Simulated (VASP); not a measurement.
# Al2O3 (Corundum) (R-3c) in VASP: a series of runs, part 2 of 2

VASP 6.6.1. The steps go on from the part before.

### 5 Single point, LDA

The input, INCAR:

```
SYSTEM = Al2O3
  PREC = Accurate
  ENCUT = 280
  EDIFF = 1E-7
  ISMEAR = 0
  SIGMA = 0.05
  LREAL = .False.
  LASPH = .True.
  NELM = 100
  ALGO = Normal
  ISIF = 2
  LWAVE = .False.
  LCHARG = .False.
  GGA = CA
  NBANDS = 35
  ADDGRID = .False.
```

The input, KPOINTS:

```
Automatic mesh
0
Gamma
  5 5 5
  0 0 0
```

The input, POSCAR:

```
Al2O3
1.0
    2.3802500000      1.3742379782      4.3318666667
   -2.3802500000      1.3742379782      4.3318666667
    0.0000000000     -2.7484759565      4.3318666667
Al O
4 6
Direct
    0.8521600000      0.8521600000      0.8521600000
    0.6478400000      0.6478400000      0.6478400000
    0.1478400000      0.1478400000      0.1478400000
    0.3521600000      0.3521600000      0.3521600000
    0.0566800000      0.7500000000      0.4433200000
    0.7500000000      0.4433200000      0.0566800000
    0.4433200000      0.0566800000      0.7500000000
    0.9433200000      0.2500000000      0.5566800000
    0.2500000000      0.5566800000      0.9433200000
    0.5566800000      0.9433200000      0.2500000000
```

Potentials or basis: VASP PAW LDA potentials, release 64 (Al, O).

Started as:

```bash
$ cat potpaw_LDA.64/Al/POTCAR potpaw_LDA.64/O/POTCAR > POTCAR
$ mpirun -np 1 vasp_std > vasp.out
```

OUTCAR:

```text
SYSTEM = Al2O3
   PREC = Accurate
   ENCUT = 280
   EDIFF = 1E-7
   ISMEAR = 0
   LREAL = .False.
   LASPH = .True.
   NELM = 100
   ISIF = 2
   GGA = CA

 Found     19 irreducible k-points:

 Following reciprocal coordinates:
            Coordinates               Weight
  0.000000  0.000000  0.000000      1.000000
  0.200000 -0.000000  0.000000      6.000000
  0.400000 -0.000000 -0.000000      6.000000
  0.200000  0.200000  0.000000      6.000000
  0.400000  0.200000 -0.000000     12.000000
[... 312 lines left out ...]
  in kB     -755.6848128   -755.6848128   -768.9526498      0.0000000      0.0000000      0.0000000
  external PRESSURE =    -760.1074251 kB  Pullay stress =       0.0000000 kB

 VOLUME and BASIS-vectors are now :
 -----------------------------------------------------------------------------
  energy-cutoff  :      280.00
  volume of cell :       85.02
      direct lattice vectors                 reciprocal lattice vectors
     2.380250000  1.374237978  4.331866667     0.210061968  0.121279334  0.076949121
    -2.380250000  1.374237978  4.331866667    -0.210061968  0.121279334  0.076949121
     0.000000000 -2.748475957  4.331866667     0.000000000 -0.242558668  0.076949121

 POSITION                                       TOTAL-FORCE (eV/Angst)
 -----------------------------------------------------------------------------------
      0.00000     -0.00000     11.07433        -0.000000      0.000000     -0.011126
      0.00000     -0.00000      8.41907        -0.000000     -0.000000      0.011126
      0.00000     -0.00000      1.92127        -0.000000     -0.000000      0.011126
      0.00000     -0.00000      4.57653        -0.000000      0.000000     -0.011126
     -1.65027     -0.10988      5.41483        -0.007343     -0.012718     -0.000000
      0.72998      1.48412      5.41483        -0.007343      0.012718     -0.000000
      0.92030     -1.37424      5.41483         0.014685      0.000000     -0.000000
      1.65027      0.10988      7.58077         0.007343      0.012718     -0.000000
     -0.72998     -1.48412      7.58077         0.007343     -0.012718     -0.000000
     -0.92030      1.37424      7.58077        -0.014685      0.000000     -0.000000
 -----------------------------------------------------------------------------------
    total drift:                               -0.000000      0.000000     -0.000000

  FREE ENERGIE OF THE ION-ELECTRON SYSTEM (eV)
  ---------------------------------------------------
  free  energy   TOTEN  =       -84.1388702698 eV

  energy  without entropy=      -84.1388702698  energy(sigma->0) =      -84.13887027
```

OSZICAR:

```text
N       E                     dE             d eps       ncg     rms          rms(c)
DAV:   1     0.123528917234E+03    0.12353E+03   -0.17484E+04  1362   0.794E+02
DAV:   2    -0.828914606637E+02   -0.20642E+03   -0.20152E+03  1705   0.223E+02
DAV:   3    -0.901552959689E+02   -0.72638E+01   -0.72440E+01  1713   0.430E+01
DAV:   4    -0.901947693769E+02   -0.39473E-01   -0.39454E-01  1636   0.357E+00
DAV:   5    -0.901951340499E+02   -0.36467E-03   -0.36460E-03  1686   0.321E-01    0.152E+01
DAV:   6    -0.846054629248E+02    0.55897E+01   -0.14839E+01  1625   0.188E+01    0.722E+00
DAV:   7    -0.842724803040E+02    0.33298E+00   -0.59003E-01  1612   0.355E+00    0.372E+00
DAV:   8    -0.841429846366E+02    0.12950E+00   -0.78981E-02  1598   0.188E+00    0.530E-01
DAV:   9    -0.841388537034E+02    0.41309E-02   -0.81412E-03  1732   0.437E-01    0.262E-01
DAV:  10    -0.841388822148E+02   -0.28511E-04   -0.26800E-04  1531   0.942E-02    0.446E-02
DAV:  11    -0.841388701966E+02    0.12018E-04   -0.73200E-05  1660   0.454E-02    0.196E-02
DAV:  12    -0.841388704378E+02   -0.24127E-06   -0.19409E-06  1649   0.842E-03    0.336E-03
DAV:  13    -0.841388702680E+02    0.16981E-06   -0.71630E-07  1636   0.444E-03    0.919E-04
DAV:  14    -0.841388702698E+02   -0.18081E-08   -0.16363E-08   857   0.798E-04
   1 F= -.84138870E+02 E0= -.84138870E+02  d E =-.178693E-13
```

stdout:

```text
POSCAR found type information on POSCAR AlO
 POSCAR found :  2 types and      10 ions
 scaLAPACK will be used
 LDA part: xc-table for (Slater(with rela. corr.)+CA(PZ))
 , standard interpolation
 POSCAR, INCAR and KPOINTS ok, starting setup
 FFT: planning ... GRIDC
 FFT: planning ... GRID_SOFT
 FFT: planning ... GRID
 WAVECAR not read
 entering main loop
```

Wall time 12 s (1 thread of Intel Xeon 6975P-C (Granite Rapids), shared host); peak memory 0.13 GiB.

The run converged, but a check on its numbers failed (symmetry, net force, bounds or a known fault of this set-up), so they aren't taken as properties of the crystal.

Caveat: the cutoff lies under the usual one of these potentials, so the numbers hold a large basis-set error; the pressure on the cell as given is tens of GPa.

### 6 Single point, LDA

INCAR: that of step 5 with these lines changed.

```diff
@@ -2,6 +2,6 @@
   PREC = Accurate
-  ENCUT = 280
+  ENCUT = 460
   EDIFF = 1E-7
   ISMEAR = 0
-  SIGMA = 0.05
+  SIGMA = 0.5
   LREAL = .False.
```

The input, KPOINTS:

```
Automatic mesh
0
Gamma
  4 4 4
  0 0 0
```

POSCAR is that of step 5.

Potentials or basis: VASP PAW LDA potentials, release 64 (Al, O).

Started as:

```bash
$ cat potpaw_LDA.64/Al/POTCAR potpaw_LDA.64/O/POTCAR > POTCAR
$ mpirun -np 1 vasp_std > vasp.out
```

Wall time 14 s (1 thread of Intel Xeon 6975P-C (Granite Rapids), shared host); peak memory 0.16 GiB.

These settings aren't checked as converged: the numbers below hold their error.

What came out:

- Free energy: -83.1108 eV
- Pressure: -5.3 GPa
- Largest force: 0.122 eV/Å
- Band gap on the k mesh: 6.17 eV, direct

Caveat: the cutoff is under 1.25 times the usual one of these potentials, so pressure, stress and relaxed cells hold a basis-set (Pulay) error.

### 7 For comparison

An earlier run on the cell as given: functional PBE; potentials or basis VASP PAW PBE potentials, release 64 (Al, O); cutoff 520 eV; k mesh 7 × 7 × 7; occupations fermi-dirac, width 0.05 eV; no spin polarisation.

- Pressure: 7.2 GPa
- Largest force: 0.027 eV/Å
- Band gap on the k mesh: 6.22 eV, direct
